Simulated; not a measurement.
# FeClO (Pmmn): other levels of theory at one geometry

The task here is to estimate one member of a computed series from the others.

Method: DFT at several levels, plane waves, PAW.

3 further runs of the same task are left out: 3 that didn't finish.

### Starting point

It takes space group Pmmn (No. 59, orthorhombic). Conventional cell: a = 3.336 Å, b = 3.851 Å, c = 8.963 Å, α = 90.00°, β = 90.00°, γ = 90.00°. Fe (site symmetry mm2) is surrounded by 4 O at 2.01 to 2.12 Å and 2 Cl at 2.40 Å. Cl (site symmetry mm2) has 2 Fe at 2.40 Å as nearest neighbours. Around O (site symmetry mm2) lie 4 Fe at 2.01 to 2.12 Å.

Structure file:

```cif
data_structure
_symmetry_space_group_name_H-M 'Pmmn:1'
_symmetry_Int_Tables_number 59
_cell_length_a 3.3361
_cell_length_b 3.8515
_cell_length_c 8.9635
_cell_angle_alpha 90.000
_cell_angle_beta 90.000
_cell_angle_gamma 90.000
_cell_volume 115.17
loop_
_atom_site_label
_atom_site_type_symbol
_atom_site_symmetry_multiplicity
_atom_site_Wyckoff_symbol
_atom_site_fract_x
_atom_site_fract_y
_atom_site_fract_z
_atom_site_occupancy
Fe1 Fe 2 b 0.50000 0.00000 0.60481 1
Cl1 Cl 2 a 0.00000 0.00000 0.79744 1
O1 O 2 a 0.00000 0.00000 0.45954 1
```

This cell comes from an earlier session at PBE+U (U_eff = 4 eV on Fe 3d): 19.195 Å³/atom at -0.04 GPa, on a 6×6×4 mesh, gap on the mesh 1.31 eV, moments in the atoms' spheres Fe -3.86, 3.86; Cl -0.18, 0.18 μB. The large moments point both ways and cancel.

Levels to run: PBE+U with U = 2 eV on Fe 3d; PBE+U with U = 6 eV on Fe 3d; PBE+U with U = 1 eV on Fe 3d; PBE+U+SOC with U = 4 eV on Fe 3d, moments along [001]. Hardware: 4 threads of Arm Neoverse V1, shared host.

Set-up of the first run:

The input, input.yaml:

```yaml
crystal:
  lattice:
    - [3.3360841656, 0.0, 0.0]
    - [0.0, 3.8514736006, 0.0]
    - [0.0, 0.0, 8.96346242]
  atoms:
    - { symbol: Fe, position: [0.5, 0.0, 0.1048095031], spin: -4.25 }
    - { symbol: Fe, position: [0.0, 0.5, 0.895190482], spin: 4.25 }
    - { symbol: Cl, position: [0.0, 0.0, 0.2974440038] }
    - { symbol: Cl, position: [0.5, 0.5, 0.7025560022] }
    - { symbol: O, position: [0.0, 0.0, 0.9595429294] }
    - { symbol: O, position: [0.5, 0.5, 0.0404570796] }
basis:
  ecutwfc: 420
  ecutrho_ratio: 4
kpoints:
  mp_grid: { grid: [6, 6, 4] }
hamiltonian:
  xc: pbe
  hubbard: { sites: [{ species: Fe, l: d, u_eff: 2.0 }] }
scf:
  occupations: { method: gaussian, width: 0.05 }
  lower_state_search: "off"
output:
  forces: true
  stress: true
  eigenvalues: true
  populations: true
  hubbard: { sites: [{ species: Fe, l: d }] }
  dos: { projected: true, de: 0.02 }
magnetization:
  spin_polarized: true
checkpoint:
  read: start.run
  write: ck
  compress: false
  write_wavefunctions: false
  write_every: 100000
```

start.run holds the state of a PBE+U run on this cell.

The run is started by

```console
dft run input.yaml --threads 4 --pin off --max-ram 7168MiB --backend cpu --events-out ev --progress --plain --runs-dir out
```

Steps of the session up to this table: PBE+U with U = 2 eV on Fe 3d; PBE+U with U = 6 eV on Fe 3d; PBE+U with U = 1 eV on Fe 3d; Seeding on a coarse mesh: PBE+U+SOC with U = 4 eV on Fe 3d, moments along [001]; PBE+U+SOC with U = 4 eV on Fe 3d, moments along [001]; Seeding on a coarse mesh: PBE+U+SOC with U = 4 eV on Fe 3d, moments along [111].

One table of the session follows, with a row left open; its other results are not shown here.

| level | gap on the mesh (eV) | largest spin moment (μB) |
| --- | --- | --- |
| PBE+U with U = 4 eV on Fe 3d | 1.31 | 3.86 |
| PBE+U with U = 1 eV on Fe 3d | 0.30 | 3.73 |
| PBE+U with U = 2 eV on Fe 3d | ? | ? |
| PBE+U with U = 6 eV on Fe 3d | 1.85 | 3.93 |
| PBE+U+SOC with U = 4 eV on Fe 3d, moments along [001] | 1.31 | 3.86 |

Q: Estimate the row for PBE+U with U = 2 eV on Fe 3d from the others.

As computed: gap on the mesh (eV): 0.65; largest spin moment (μB): 3.78. In the column «gap on the mesh (eV)» it lies between PBE+U with U = 1 eV on Fe 3d (0.30) and PBE+U with U = 4 eV on Fe 3d (1.31).

The gap is widest with PBE+U with U = 6 eV on Fe 3d (1.85 eV) and narrowest with PBE+U with U = 1 eV on Fe 3d (0.30 eV). Runs that start from the base's state can stay on it, so another U may have a lower state that wasn't reached. Total energies of different levels have different zeros and can't be compared.

Limits of these values: Warnings in the runs' records: stress scf threshold loose, stability check not made.

Cost: 7 timed runs behind this (inputs of 6 atoms) took 16 s to 3.2 min of wall time each (median 33 s), on 4 threads of Arm Neoverse V1. Among them: PBE+U single point (3 runs), 16 to 20 s each; PBE+U single point with spin-orbit coupling (3 runs), 33 s to 3.2 min each. The times give a sense of scale, and aren't a controlled comparison. The machines were shared with other jobs. The program was a development build.
